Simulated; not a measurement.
# TiAs (P6_3/mmc): notebook

Aim: see how the results for TiAs move with the level of theory and the settings. Levels: RPBE, revPBE+D3(BJ). Tasks: relaxation of cell and atoms.

Program: an electronic-structure code. These are calculated values, not measurements. Logs are shortened: lines on timing, memory, paths and dates and some standing lists are left out, and cuts for length are marked.

**1. The crystal as given**

The structure is hexagonal, space group P6_3/mmc (No. 194). The conventional cell has a = 3.680 Å, b = 3.680 Å, c = 6.024 Å, α = 90.00°, β = 90.00°, γ = 120.00°. As (site symmetry -6m2) has 6 Ti at 2.60 Å as nearest neighbours. Around Ti (site symmetry -3m) lie 6 As at 2.60 Å.

The cell is a database's computed one.

**2. Relaxation of cell and atoms, RPBE**

Contents of input.yaml:

```yaml
crystal:
  lattice:
    - [3.6801875022, 0.0, 0.0]
    - [-1.8400937511, 3.1871358676, 0.0]
    - [0.0, 0.0, 6.02366704]
  atoms:
    - { symbol: As, position: [0.3333333333, 0.6666666667, 0.25] }
    - { symbol: As, position: [0.6666666667, 0.3333333333, 0.75] }
    - { symbol: Ti, position: [0.0, 0.0, 0.0] }
    - { symbol: Ti, position: [0.0, 0.0, 0.5] }
hamiltonian:
  xc: rpbe
  pseudopotentials: { kind: paw }
kpoints:
  mp_grid: { grid: [8, 8, 5] }
scf:
  occupations: { method: fermi_dirac, width: 0.05 }
output:
  forces: true
  stress: true
  eigenvalues: true
relax:
  f_tol: 0.01
  max_steps: 40
  cell: { stress_tol: 0.05 }
```

Potentials or basis: built-in PAW.

Launch:

```bash
$ dft run input.yaml --threads 2 --pin off --max-ram 5632MiB --backend cpu --events-out ev --progress --plain --runs-dir out
```

Output:

```text
Warning: RAYON_NUM_THREADS=2 ignored (pool sized by the plan → 2); use --threads N
Engine: dft, x86_64-unknown-linux-gnu
Pseudopotentials: kind: paw
Pseudopotential: As, paw, valence charge 15, recommended cutoff 420 eV (normal), As.paw
Pseudopotential: Ti, paw, valence charge 12, recommended cutoff 420 eV (normal), Ti.paw
Functional definition: RPBE
  parameter kappa = 0.804
  parameter beta = 0.06672455060314922
  exchange = rpbe_x(kappa = kappa, mu = beta*pi^2/3)
  correlation = pbe_c(beta = beta)
Crystal: 4 atoms, lattice volume = 70.653 Å³
Basis set: ecut = 420 eV, 1389 PW (Γ), exchange–correlation on 50×50×90 points (8 copies of the dense FFT grid, shifted against one another)
Bands: 33, of which v1, the nominal top of the filled ones, is band 27 counted from 1 (26 counted from 0)
Symmetry: 24 space group operations
Space group: P63/mmc (ITA 194), of the structure as read, at distance tolerance 4.1e-5 Å
k-points: 30 of 320
Non-local potential: As, projectors of the file, l = 0: 2, l = 1: 2, l = 2: 3, l = 3: 1
Non-local potential: Ti, projectors of the file, l = 0: 3, l = 1: 2, l = 2: 3, l = 3: 1
PAW form: soft (Blöchl's): semilocal exchange-correlation on the pseudo side does not see the compensation charge
PAW frozen core: As, regenerated for the run's functional, and the local potential with it (the file was generated under x = pbe(κ = 0.804, μ = 0.2195149727645171), c = pbe(β = 0.06672455060314922))
PAW frozen core: Ti, regenerated for the run's functional, and the local potential with it (the file was generated under x = pbe(κ = 0.804, μ = 0.2195149727645171), c = pbe(β = 0.06672455060314922))
PAW one-centre angular grid: As, 590 points (default); XC on 64 Gauss nodes
PAW one-centre angular grid: Ti, 590 points (default); XC on 64 Gauss nodes
Initial density: superposition of atomic densities (neutral atoms: chi_scale 0, normalization atom), corrected by the library's trained network
Initial wavefunctions: pseudopotential atomic-orbital guess
Functional: x = rpbe, c = pbe(β = 0.06672455060314922)
SCF iter   1: F=—  HF=-14735.573261 eV  |F-HF|=—  |Δ(HF+E_count)|=         —  Δρ=2.96e-3  dr2=3.75e-3  ethr=1.77e-3  ⟨swp⟩=5.6  Hψ=3618  notcnv=0
preconditioner: auto → Kerker (q_TF=auto, 2.609 Å⁻¹)  [metal: Δε(μ)=0.011 eV  Ē_g=5.970 eV  σ=0.050 eV  W_gap=0.05  n_scr=22 (ndim 8)  ℏωp=18.7 eV  f_vac=0.000  D(μ)=4.69/eV (n_scr^D=42)]
SCF iter   2: F=—  HF=-14735.572967 eV  |F-HF|=—  |Δ(HF+E_count)|=   2.94e-4  Δρ=1.61e-3  dr2=1.20e-3  ethr=6.94e-6  ⟨swp⟩=2.0  Hψ=2024  notcnv=0
SCF iter   3: F=—  HF=-14735.573324 eV  |F-HF|=—  |Δ(HF+E_count)|=   3.57e-4  Δρ=6.36e-4  dr2=2.50e-4  ethr=2.22e-6  ⟨swp⟩=2.6  Hψ=1567  notcnv=0
SCF iter   4: F=—  HF=-14735.573368 eV  |F-HF|=—  |Δ(HF+E_count)|=   4.44e-5  Δρ=2.18e-4  dr2=4.21e-5  ethr=4.63e-7  ⟨swp⟩=2.0  Hψ=1735  notcnv=0
SCF iter   5: F=—  HF=-14735.573398 eV  |F-HF|=—  |Δ(HF+E_count)|=   2.93e-5  Δρ=5.86e-5  dr2=2.74e-6  ethr=7.80e-8  ⟨swp⟩=2.0  Hψ=1262  notcnv=0
SCF iter   6: F=—  HF=-14735.573398 eV  |F-HF|=—  |Δ(HF+E_count)|=   6.44e-7  Δρ=1.72e-5  dr2=2.26e-7  ethr=5.07e-9  ⟨swp⟩=3.0  Hψ=1885  notcnv=0
SCF iter   7: F=-14735.573398 eV  HF=-14735.573398 eV  |F-HF|=2.45e-9  |Δ(HF+E_count)|=   7.66e-8  Δρ=3.59e-6  dr2=8.88e-9  ethr=1.85e-10  ⟨swp⟩=4.0  Hψ=3025  notcnv=0
SCF 1 converged in 7 iterations: F = -14735.573398 eV  dr2 = 8.88e-9
relax step   1: F+E_penalty+E_count = -14735.57339839 eV  Δ(F+E_penalty+E_count) = +0.000e0 eV  max|allowed force component| = 6.361e-18 eV/Å  Δτ_max = 0.0000 Å  P = +3.863 GPa  Ω = 70.653 Å³  (7 SCF iters, dr2 threshold 1.00e-7 eV, accepted)
Crystal: 4 atoms, lattice volume = 73.708 Å³
Basis set: ecut = 420 eV, 1449 PW (Γ), exchange–correlation on 50×50×90 points (8 copies of the dense FFT grid, shifted against one another)
Initial density: handed on by an earlier stage of this run
Initial wavefunctions: those handed on with the density
iter 1 solved again at ethr=3.04e-5 eV; its pass at ethr=3.10e-3 eV (dr2=1.64e-2 eV) is discarded
SCF iter   1: F=—  HF=-14735.604046 eV  |F-HF|=—  |Δ(HF+E_count)|=         —  Δρ=3.68e-3  dr2=1.64e-2  ethr=3.04e-5  ⟨swp⟩=1.1  Hψ=4832  notcnv=0
[... 31 lines left out ...]
iter 5 did not close the SCF: its close was put off for the readings that it lacked (scf_convergence_deferred on its scf_iter line)
SCF iter   5: F=-14735.604530 eV  HF=-14735.604530 eV  |F-HF|=1.08e-9  |Δ(HF+E_count)|=   1.55e-9  Δρ=9.92e-7  dr2=1.05e-9  ethr=1.94e-11  ⟨swp⟩=2.0  Hψ=1728  notcnv=0
SCF iter   6: F=-14735.604530 eV  HF=-14735.604530 eV  |F-HF|=2.55e-11  |Δ(HF+E_count)|=  1.87e-10  Δρ=4.96e-7  dr2=1.78e-10  ethr=1.94e-12  ⟨swp⟩=2.0  Hψ=2950  notcnv=0
SCF 4 converged in 6 iterations: F = -14735.604530 eV  dr2 = 1.78e-10
relax step   4: F+E_penalty+E_count = -14735.60452963 eV  Δ(F+E_penalty+E_count) = -2.651e-5 eV  max|allowed force component| = 1.417e-17 eV/Å  Δτ_max = 0.0000 Å  P = +0.002 GPa  Ω = 72.798 Å³  energy of the carried Pulay correction = -3.388e-4 eV  (6 SCF iters, dr2 threshold 2.67e-8 eV, accepted)
Initial wavefunctions: pseudopotential atomic-orbital guess (no wavefunctions were taken with the density)
iter 1 solved again at ethr=5.08e-8 eV; its pass at ethr=3.10e-3 eV (dr2=2.74e-5 eV) is discarded
SCF iter   1: F=—  HF=-14735.604709 eV  |F-HF|=—  |Δ(HF+E_count)|=         —  Δρ=1.48e-4  dr2=4.08e-7  ethr=5.08e-8  ⟨swp⟩=3.0  Hψ=5766  notcnv=0
preconditioner: auto → Kerker (q_TF=auto, 2.596 Å⁻¹)  [metal: Δε(μ)=0.010 eV  Ē_g=5.846 eV  σ=0.050 eV  W_gap=0.05  n_scr=22 (ndim 8)  ℏωp=18.5 eV  f_vac=0.000  D(μ)=4.85/eV (n_scr^D=42)]
SCF iter   2: F=—  HF=-14735.604818 eV  |F-HF|=—  |Δ(HF+E_count)|=   1.09e-4  Δρ=7.52e-5  dr2=1.21e-7  ethr=7.56e-10  ⟨swp⟩=2.4  Hψ=1893  notcnv=0
SCF iter   3: F=—  HF=-14735.604847 eV  |F-HF|=—  |Δ(HF+E_count)|=   2.85e-5  Δρ=1.18e-5  dr2=4.96e-9  ethr=2.25e-10  ⟨swp⟩=2.0  Hψ=1235  notcnv=0
SCF iter   4: F=—  HF=-14735.604847 eV  |F-HF|=—  |Δ(HF+E_count)|=   6.70e-7  Δρ=1.18e-6  dr2=4.44e-10  ethr=9.18e-12  ⟨swp⟩=2.0  Hψ=1745  notcnv=0
SCF iter   5: F=—  HF=-14735.604847 eV  |F-HF|=—  |Δ(HF+E_count)|=   2.39e-9  Δρ=4.82e-7  dr2=8.19e-11  ethr=1.00e-12  ⟨swp⟩=2.8  Hψ=1797  notcnv=0
SCF iter   6: F=-14735.604847 eV  HF=-14735.604847 eV  |F-HF|=1.82e-12  |Δ(HF+E_count)|=  5.46e-10  Δρ=3.06e-8  dr2=6.17e-13  ethr=1.00e-12  ⟨swp⟩=4.0  Hψ=3156  notcnv=0
SCF 5 converged in 6 iterations: F = -14735.604847 eV  dr2 = 6.17e-13
relax step   5: F+E_penalty+E_count = -14735.60484741 eV  Δ(F+E_penalty+E_count) = -3.178e-4 eV  max|allowed force component| = 1.388e-17 eV/Å  Δτ_max = 0.0000 Å  P = -0.001 GPa  Ω = 72.798 Å³  stress off target by 4.90e-3 GPa  SCF on the basis re-selected at this cell (its energy is not comparable with the rows above)  (6 SCF iters)
basis re-selected at this cell: Δ(F+E_penalty+E_count) = -3.178e-4 eV, ΔP = -0.003 GPa vs the last step (what re-selecting the basis moved, of the pressure what is left beyond the Pulay correction that the steps carried, after the strain that the cell walked since its last selection, with what the two solves' SCF thresholds leave and, on support functions, any second-order correction that the steps lacked; it is no measure of the basis error at this ecutwfc). This SCF's stress stands 4.90e-3 GPa from its target on what of the cell is left free (relax.cell.stress_tol is 5.00e-2 GPa) and its largest allowed force component is 1.39e-17 eV/Å (relax.f_tol is 1.00e-2 eV/Å): within both
SCF converged after 6 iterations
Free energy (F): -14735.604847 eV
Harris-Foulkes:  -14735.604847 eV  (|F-HF|=1.82e-12)
Internal energy: -14735.568192 eV  (E = F + TS)
E sigma→0 (E₀):  -14735.586520 eV
Entropy (-TS):   -0.036655 eV (-9.164 meV/atom)
Fermi energy:    12.978326 eV
--- Per-component energies (eV) ---
  E_band       = -725.112674
  E_kinetic    = 751.717110
  E_local      = -4795.676598  (includes V_loc(G=0)·N_el)
  E_nonlocal   = -1329.476970
  E_hartree    = 2463.364185
  E_xc         = -355.444317
  E_vxc        = -404.547417  (∫ρ·V_xc dr)
  E_paw        = -5785.545005  (= ΣΔE_a)
  E_vpaw       = 126.142568  (= ΣTr[D̂ρ^β])
  E_aug_tail   = 0.000285  (compensation charges beyond the density's cutoff)
  E_ewald      = -5683.934033
  E_core_change = -0.572850  (= ΣΔE_core)
  E_smearing   = -0.036655  (= −TS)
  E_closure    = -0.000000  (closes the sum)
  Σ components = -14735.604847   (vs F -14735.604847, Δ=0.00e0)
--- Forces (eV/Å), atoms counted from 1 ---
  atom   1  As     0.00000000     0.00000000    -0.00000000
  atom   2  As     0.00000000    -0.00000000     0.00000000
  atom   3  Ti     0.00000000     0.00000000    -0.00000000
  atom   4  Ti     0.00000000    -0.00000000    -0.00000000
  max |Σ_I F_I| component: 6.94e-18 eV/Å
--- Stress (GPa, compression-positive) ---
        0.000826       0.000000      -0.000000
        0.000000       0.000826      -0.000000
       -0.000000      -0.000000      -0.004903
  P = ⅓ Tr σ = -0.0011 GPa (-0.011 kbar)
--- Band table (eV; the first three rows and the last of 30) ---
  k-point 0: bands = ["-44.5907", "-44.5701", "-22.4042", "-22.4042", "-22.3965", "-22.3965", "-22.3882", "-22.3882", "-22.3851", "-22.3844", "-22.3783", "-22.3783", "-20.8182", "-20.8182", "-20.7947", "-20.7947", "-20.7752", "-20.5571", "0.3142", "2.2353", "7.0767", "10.2506", "10.2506", "11.6728", "12.8437", "12.8437", "12.9074", "12.9074", "13.5102", "13.7749", "13.7749", "14.3659", "14.3659"]
  k-point 1: bands = ["-44.5887", "-44.5721", "-22.4039", "-22.4039", "-22.3983", "-22.3983", "-22.3862", "-22.3862", "-22.3850", "-22.3844", "-22.3788", "-22.3788", "-20.8160", "-20.8160", "-20.7969", "-20.7969", "-20.7547", "-20.5782", "0.4456", "1.9579", "7.5608", "10.3862", "10.3862", "11.3316", "12.2574", "12.2574", "12.9389", "12.9389", "13.3264", "13.8712", "13.8712", "14.8912", "14.8912"]
  k-point 2: bands = ["-44.5836", "-44.5772", "-22.4029", "-22.4029", "-22.4010", "-22.4010", "-22.3848", "-22.3846", "-22.3829", "-22.3829", "-22.3803", "-22.3803", "-20.8101", "-20.8101", "-20.8028", "-20.8028", "-20.7007", "-20.6333", "0.8216", "1.3779", "8.7362", "10.1677", "10.7864", "10.7864", "11.4290", "11.4290", "13.2038", "13.2038", "13.5675", "13.5675", "13.5723", "14.3110", "15.9950"]
  k-point 29: bands = ["-44.5792", "-44.5730", "-22.4076", "-22.4064", "-22.4023", "-22.4009", "-22.3818", "-22.3815", "-22.3807", "-22.3781", "-22.3767", "-22.3763", "-20.8641", "-20.8538", "-20.8433", "-20.8325", "-20.6770", "-20.6121", "2.4027", "2.4077", "8.1462", "8.3394", "9.2027", "9.6923", "10.2567", "10.2627", "13.0945", "13.1909", "13.8761", "14.2074", "14.3367", "14.5645", "14.7559"]
--- Relaxed structure (4 steps of the walk, 4 accepted, 1 SCFs on fresh bases) ---
  F+E_penalty+E_count = -14735.60484741 eV   max|allowed force component| = 1.388e-17 eV/Å   (the final SCF, on the basis selected at the relaxed cell)
  cell:  # Å, volume = 72.7981 Å³
    - [3.6913763900843892, 0.0, 0.0]
    - [-1.8456881950421946, 3.1968257287431765, 0.0]
    - [0.0, 0.0, 6.168969055751268]
  atoms:
    - { symbol: As, position: [0.33333333333333326, 0.6666666666666666, 0.25] }
    - { symbol: As, position: [0.6666666666666667, 0.33333333333333326, 0.75] }
    - { symbol: Ti, position: [-2.547595276553426e-34, 4.878321035806921e-36, 0.0] }
    - { symbol: Ti, position: [-2.3547615699897926e-34, -9.583540357440054e-35, 0.5] }
```

It took 21 s on 2 threads of Intel Xeon at 2.50GHz (Skylake/Cascade Lake), shared host; peak memory 0.43 GiB.

What came out:

- Free energy: -14735.6048 eV
- Relaxed volume: 18.20 Å³/atom
- Relaxed cell: a = 3.691 Å, b = 3.691 Å, c = 6.169 Å, α = 90.00°, β = 90.00°, γ = 120.00°
- Space group after relaxing (to 0.05 Å): P6_3/mmc (No. 194)
- Energy gained by relaxing: 7.9 meV/atom
- Ionic steps: 5
- Pressure after relaxing: 0.0 GPa
- Band gap on the k mesh: none (metal or under the smearing width)

The path:
```csv
step,energy change (eV),largest force (eV/Å),volume (Å³)
1,0.0000,0.0000,70.65
2,-0.0265,0.0000,73.71
3,-0.0311,0.0000,72.86
4,-0.0311,0.0000,72.80
5,-0.0314,0.0000,72.80
```

Final structure:
```
As Ti
1.0
     3.69138    0.00000    0.00000
    -1.84569    3.19683    0.00000
     0.00000    0.00000    6.16897
As Ti
2 2
Direct
  0.33333 0.66667 0.25000
  0.66667 0.33333 0.75000
  0.00000 0.00000 0.00000
  0.00000 0.00000 0.50000
```

Caveat: the plane-wave basis is chosen anew once the cell has moved, so the energies of steps on either side of that aren't comparable; the PAW data sets come from PBE, with cores solved anew for the run's functional, which leaves a small shift of forces and pressure.

**3. Relaxation of cell and atoms, revPBE+D3(BJ)**

Edit input.yaml of step 2 so:

```diff
@@ -11,4 +11,5 @@
 hamiltonian:
-  xc: rpbe
+  xc: revpbe
   pseudopotentials: { kind: paw }
+  dispersion: d3bj
 kpoints:
```

Potentials or basis: built-in PAW.

Launch:

```bash
$ dft run input.yaml --threads 2 --pin off --max-ram 5632MiB --backend cpu --events-out ev --progress --plain --runs-dir out
```

It took 20 s on 2 threads of Intel Xeon at 2.50GHz (Skylake/Cascade Lake), shared host; peak memory 0.44 GiB.

The run converged. Its results:

* Free energy: -14734.0697 eV
* Relaxed volume: 16.59 Å³/atom
* Relaxed cell: a = 3.543 Å, b = 3.543 Å, c = 6.104 Å, α = 90.00°, β = 90.00°, γ = 120.00°
* Space group after relaxing (to 0.05 Å): P6_3/mmc (No. 194)
* Energy gained by relaxing: 26.6 meV/atom
* Ionic steps: 5
* Pressure after relaxing: 0.0 GPa
* Band gap on the k mesh: none (metal or under the smearing width)

Step by step:
```csv
step,energy change (eV),largest force (eV/Å),volume (Å³)
1,0.0000,0.0000,70.65
2,-0.0934,0.0000,65.32
3,-0.1070,0.0000,66.46
4,-0.1072,0.0000,66.35
5,-0.1063,0.0000,66.35
```

Final structure:
```xyz
4
Lattice="3.5428 0.0000 0.0000 -1.7714 3.0681 0.0000 0.0000 0.0000 6.1042" Properties=species:S:1:pos:R:3 pbc="T T T"
As    0.0000    2.0454    1.5261
As    1.7714    1.0227    4.5782
Ti    0.0000    0.0000    0.0000
Ti    0.0000    0.0000    3.0521
```

Levels at points of the mesh, in eV from the Fermi level:
```csv
k point,band 23,band 24,band 25,band 26,band 27,band 28,band 29,band 30,band 31,band 32
"(0.00, 0.00, 0.00)",-2.73,-1.46,-0.05,-0.05,-0.03,-0.03,0.56,1.23,1.23,1.56
"(0.00, -0.50, 0.00)",-3.77,-3.12,-2.91,-1.58,-1.13,0.34,1.11,1.37,1.73,1.75
```

Caveat: the plane-wave basis is chosen anew once the cell has moved, so the energies of steps on either side of that aren't comparable; pairwise dispersion overbinds metals, which lowers pressure and volume; the PAW data sets come from PBE, with cores solved anew for the run's functional, which leaves a small shift of forces and pressure.
